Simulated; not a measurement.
A run of the program is set up as follows.

Contents of input.yaml:

```yaml
crystal:
  lattice:
    - [5.12, 0.0, 0.0]
    - [0.0, 5.12, 0.0]
    - [0.0, 0.0, 5.12]
  atoms:
    - { symbol: Sn, position: [0.0, 0.0, 0.0] }
    - { symbol: Sr, position: [0.5, 0.5, 0.0] }
    - { symbol: Sr, position: [0.5, 0.0, 0.5] }
    - { symbol: Sr, position: [0.0, 0.5, 0.5] }
    - { symbol: O, position: [0.5, 0.5, 0.5] }
hamiltonian:
  xc: pbe
  pseudopotentials: { kind: paw }
kpoints:
  mp_grid: { grid: [5, 5, 5] }
  band_path:
    path:
      - [[0.0, 0.0, 0.0], [0.0, 0.5, 0.0], [0.5, 0.5, 0.0], [0.0, 0.0, 0.0], [0.5, 0.5, 0.5], [0.0, 0.5, 0.0]]
      - [[0.5, 0.5, 0.0], [0.5, 0.5, 0.5]]
    npoints: 14
scf:
  occupations: { method: fermi_dirac, width: 0.05 }
  n_extra_bands: 12
output:
  forces: true
  stress: true
  eigenvalues: true
  fatbands: false
```

Potentials or basis: built-in PAW.

Command:

```bash
$ dft run input.yaml --threads 2 --pin off --max-ram 5632MiB --backend cpu --events-out ev --progress --plain --runs-dir out
```

Problem. Predict the band gap on the k mesh.

Solution. None (metal or under the smearing width).

Problem. Estimate the pressure.

Solution. 1.4 GPa.

Levels at the corners of the path, in eV from the Fermi level:
```
point  band 23  band 24  band 25  band 26  band 27  band 28
    Γ    -0.19    -0.19     0.06     0.06     0.06     0.58
    X    -2.93    -0.87    -0.87     1.09     1.10     2.24
    M    -2.02    -2.02    -1.17     1.60     2.23     2.23
    Γ    -0.19    -0.19     0.06     0.06     0.06     0.58
    R    -1.09    -1.09    -1.09     0.85     0.85     0.85
    X    -2.93    -0.87    -0.87     1.09     1.10     2.24
    M    -2.02    -2.02    -1.17     1.60     2.23     2.23
    R    -1.09    -1.09    -1.09     0.85     0.85     0.85
```

Caveat: spin-orbit coupling is left out, which moves the levels of the heavy elements.

Timing: the PBE band structure behind this (5 atoms in its input) took 12 s of wall time on 2 threads of Intel Xeon at 2.5 GHz (Skylake/Cascade Lake), with a peak memory of 0.5 GiB. The host was shared with other jobs. The program was a development build.
